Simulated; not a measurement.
Space group I4/mmm (No. 139). a = 4.197 Å, b = 4.197 Å, c = 13.530 Å, α = 90.00°, β = 90.00°, γ = 90.00°
| atom | site | symmetry | x | y | z |
| --- | --- | --- | --- | --- | --- |
| Ba | 4e | 4mm | 0.0000 | 0.0000 | 0.3524 |
| Hf | 2a | 4/mmm | 0.0000 | 0.0000 | 0.0000 |
| O | 4c | mmm. | 0.0000 | 0.5000 | 0.0000 |
| O | 4e | 4mm | 0.0000 | 0.0000 | 0.1567 |

Equation of state of this Ba₂HfO₄ structure (not necessarily the ground state), with shape and atoms relaxed at each volume where symmetry leaves them free. The calculation used an electronic-structure code, DFT PBE, scalar-relativistic, plane waves, PAW.

Settings: cutoff 420 eV, Γ-centred mesh 8×8×8 on the computed 7-atom cell, Gaussian smearing of 0.02 eV; no spin polarisation.

| V (Å³/atom) | E − E(largest V) (meV/atom) | P (GPa) | gap on mesh (eV) |
| --- | --- | --- | --- |
| 14.982 | 60.69 | 19.05 | 3.35 |
| 15.493 | 9.90 | 12.99 | 3.40 |
| 16.004 | -23.09 | 7.87 | 3.43 |
| 16.515 | -41.19 | 3.58 | 3.46 |
| 17.026 | -46.71 | 0.01 | 3.49 |
| 17.536 | -41.80 | -2.98 | 3.49 |
| 18.047 | -28.31 | -5.40 | 3.47 |
| 18.728 | 0.00 | -7.76 | 3.44 |

Fit a third-order Birch–Murnaghan equation, E = E0 + (9V0B0/16)·[(x − 1)³B0' + (x − 1)²(6 − 4x)] with x = (V0/V)^(2/3), to E(V).

V0 = 17.03 Å³/atom, B0 = 107 GPa, B0' = 5.2.

Spin-orbit coupling is left out, which matters for the bands of heavy elements.

It was relaxed from a Materials Project cell.

Time and hardware: one of the runs behind this, the PBE cell relaxation (7 atoms in its input), took 26 s on one thread of Intel Xeon Platinum 8488C (Sapphire Rapids), with a peak memory of 0.57 GiB. Command: `dft run input.yaml --threads 1 --pin off --max-ram 2560MiB --backend cpu --events-out ev --progress --plain --runs-dir out`. The host was shared, so the time is rough. The program was a development build.
